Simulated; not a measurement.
Crystal: SrC2.

```
Sr C
1.0
     3.52275   -2.23405    0.00000
     3.52275    2.23405    0.00000
    -2.27466    0.00000    7.33918
Sr C
2 4
Cartesian
  1.8168 1.4150 5.5044
  2.9541 -1.4150 1.8348
  0.6826 -0.7372 4.1173
  2.9509 -0.7372 6.8915
  4.0883 0.7372 3.2219
  1.8199 0.7372 0.4477
```

- Program: an electronic-structure code
- Task: single point
- Functional: PBE
- Potentials or basis: built-in PAW
- Cutoff: 420 eV (not typed: the program's choice for these potentials)
- k mesh: 7 × 7 × 4
- Occupations: fermi-dirac, width 0.05 eV
- Spin: no spin polarisation

On this cell: pressure 8.2 GPa; largest force 7.722 eV/Å; band gap on the k mesh 2.55 eV, indirect (least direct gap 2.82 eV).

The same run follows on a disturbed copy (atoms moved at random, drawn with an rms of 0.05 Å):

```xyz
6
Lattice="3.5227 -2.2340 0.0000 3.5227 2.2340 0.0000 -2.2747 0.0000 7.3392" Properties=species:S:1:pos:R:3 pbc="T T T"
Sr    1.8538    1.4065    5.4666
Sr    2.9557   -1.4636    1.8499
C     0.6921   -0.7519    4.1271
C     2.9429   -0.6953    6.9190
C     4.1131    0.7612    3.1933
C     1.8139    0.7215    0.4004
```

Problem. What does the disturbed cell give?

Solution. The energy moves by +22.6 meV/atom; pressure 8.9 GPa; largest force 9.837 eV/Å; band gap on the k mesh 2.54 eV, indirect (least direct gap 2.82 eV).

Forces in eV/Å, atoms in the order of the input:
```
Sr  -0.149 -0.097  0.421
Sr   0.063  0.310 -0.420
C    0.668  4.608  5.423
C   -0.884  6.852 -6.870
C   -0.678 -4.701 -5.422
C    0.981 -6.973  6.868
```

Stress tensor (GPa, compression positive):
```
 0.44 -0.52  1.23
-0.52 10.30 -2.13
 1.23 -2.13 16.02
```

Caveats: odd divisions of the mesh miss points on the zone boundary, where band edges often lie, so the gap on the mesh can be too wide; forces of over 1 eV/Å show positions far from the minimum, so gaps and moduli don't describe the material at rest (some runs).

A k mesh can miss the band edges.

Run times: of two timed runs behind this (PBE single point; inputs of 6 atoms), the shorter took 5 s of wall time and the longer 11 s, on 2 threads of Arm Neoverse V2. Launch command: `dft run input.yaml --threads 2 --pin off --max-ram 5120MiB --backend cpu --events-out ev --progress --plain --runs-dir out`. The hosts were shared with other jobs. The program was a development build.
